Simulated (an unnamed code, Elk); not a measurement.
# Code against code: BeSe (F-43m)

```
Be Se
1.0
     0.00000    2.53500    2.53500
     2.53500    0.00000    2.53500
     2.53500    2.53500    0.00000
Be Se
1 1
Direct
  0.00000 0.00000 0.00000
  0.75000 0.75000 0.75000
```

Cell and positions are as listed in the database, not relaxed. Both programs use PBEsol, scalar-relativistic bands, a 8×8×8 mesh for the density and a 16×16×16 mesh for the levels. Elk 11.2.3 with local patches: APW+lo, RKmax 7.5, extra and conduction local orbitals on the fine mesh. The unnamed code: LAPW with a basis error target of 1 meV/atom.

(1) Elk gives a gap of 2.389 eV and a least direct gap of 4.547 eV on the mesh. What does the unnamed code give?

(2) How do the interband spectra along x compare, as means of ε₂ over windows of 3 eV (independent particles; Gaussian lines of σ = 0.15 eV in the unnamed code, Lorentzian lines of half width 0.19 eV in Elk)?

(3) How do the band masses at Γ compare (mₑ, negative for holes; Cartesian directions; Elk from fits to levels on short lines; the unnamed code from band slopes)?

## Answers

(1) 2.387 and 4.544 eV: differences of -2 and -3 meV.

(2) 

| window (eV) | Elk | unnamed code | unnamed code/Elk |
| --- | --- | --- | --- |
| 3 to 6 | 4.97 | 4.87 | 0.98 |
| 6 to 9 | 10.96 | 11.82 | 1.08 |
| 9 to 12 | 2.60 | 2.48 | 0.95 |
| 12 to 15 | 1.07 | 1.00 | 0.94 |
| 15 to 18 | 0.54 | 0.50 | 0.93 |

Lorentzian tails move some weight between windows, most of all next to a gap or a strong peak.

(3) 

```tsv
side	direction	branch from the edge	Elk	unnamed code
valence	100	3	-0.24	-0.238
valence	100	2	-0.439	-0.441
valence	100	1	-0.439	-0.441
valence	110	3	-0.162	-0.162
valence	110	2	-0.441	-0.441
valence	111	3	-0.147	-0.146
valence	111	2	-1.06	-1.06
valence	111	1	-1.06	-1.06
```

Further branches (1) aren't compared: Elk's levels there step or bend so that two fits differ by over 2.5 %, or its lines don't pass them; those are likely the poorer matches.

Keep in mind: no spin-orbit coupling on heavy atoms; semilocal gaps are low, and what follows the gap (onsets, screening, light masses) shifts with it; the listed cell is idealised, measured hot or off later refinements; without spin-orbit coupling, bands that meet at the valence top are not the light and heavy holes of experiment.

Run times (inputs of 2 atoms), wall time on one thread of Arm Neoverse V1 or Arm Neoverse V2: PBEsol band structure in the unnamed code, 54 s. Each time covers all that its run computed. The hosts were shared with other jobs. The unnamed code was a development build.
